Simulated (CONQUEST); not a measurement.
Crystal: MnRh.

```
Rh Mn
1.0
     3.04400    0.00000    0.00000
     0.00000    3.04400    0.00000
     0.00000    0.00000    3.04400
Rh Mn
1 1
Cartesian
  1.5561 1.4887 1.4695
  0.0317 2.9965 0.0133
```

The cell isn't the ideal one: atoms moved at random, drawn with an rms of 0.05 Å.

Base run:

| Item | Value |
| --- | --- |
| Program | CONQUEST 1.3 |
| Functional | PBEsol |
| Potentials or basis | PseudoDojo NC PBEsol, DZP, grid cutoff 150 Ha |
| k mesh | 9 × 9 × 9 |
| Occupations | fermi-dirac, width 0.05 eV |
| Spin | collinear spin, ferromagnetic start |
| Starting moments | [0.6, 4.0] μB |

Its results: band gap on the k mesh none (metal or under the smearing width); pressure -7.5 GPa; net moment 4.09 μB per cell; site moments Rh +0.29; Mn +3.80 μB; largest force 0.443 eV/Å.

Problem. The run is repeated on the same cell with these changes: functional from PBEsol to PBE; potentials or basis from PseudoDojo NC PBEsol, DZP, grid cutoff 150 Ha to PseudoDojo NC PBE, DZP, grid cutoff 150 Ha. What comes out?

Solution. Band gap on the k mesh none (metal or under the smearing width); pressure 0.7 GPa; net moment 4.09 μB per cell; site moments Rh +0.26; Mn +3.83 μB; largest force 0.478 eV/Å.

Caveats: moments can come out somewhat high in this basis; the basis of atomic orbitals isn't converged, which shifts pressures, moduli and gaps.

Wall times: PBEsol single point, 5.5 min on one thread of Intel Xeon 6975P-C (Granite Rapids); PBE single point, 5.6 min on one thread of Intel Xeon at 2.8 GHz (Skylake/Cascade Lake). Launch command: `OMP_NUM_THREADS=1 Conquest`. Each time covers all that its run computed. The hosts were shared with other jobs, which can slow a run.
